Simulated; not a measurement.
Mn2B: computed properties

The calculation used DFT PBE, scalar-relativistic, plane waves, PAW.

Cutoff 420 eV; k points 12×12×12 on the computed 6-atom cell (Γ-centred); Gaussian smearing, width 0.10 eV; no spin polarisation.

The structure is relaxed at this level of theory with its symmetry kept. Whether it is the stable form of this composition wasn't checked.

Symmetry: I4/mcm, No. 140, tetragonal system. Conventional cell: a = 5.056 Å, b = 5.056 Å, c = 4.108 Å, α = 90.00°, β = 90.00°, γ = 90.00°. Mn (site symmetry m2m) is surrounded by 4 B at 2.16 Å and 3 Mn at 2.28 to 2.43 Å. B (site symmetry 422) is surrounded by 2 B at 2.05 Å and 8 Mn at 2.16 Å.

| Quantity | Value |
| --- | --- |
| Volume per atom | 59.1 bohr³ |
| Formation energy from the elements' standard states (uncorrected) | -0.390 eV/atom |
| Kohn–Sham band gap | none (metal) |
| Density of states at the Fermi level | 4.05 states/eV per cell |
| Löwdin character within 0.5 eV of the Fermi level | Mn 3d 95 % |
| Bulk modulus | 320 GPa |
| Its pressure derivative | 4.3 |
| Bader charges (e) | Mn (4 in the cell) 0.35, B (2 in the cell) -0.69 |

A ferromagnetic start lost its moments in a first run, so spin was left out; other magnetic orders weren't tried.

Cost: 9 runs of about 14 core-minutes in all, on Arm Neoverse V1 (shared hosts).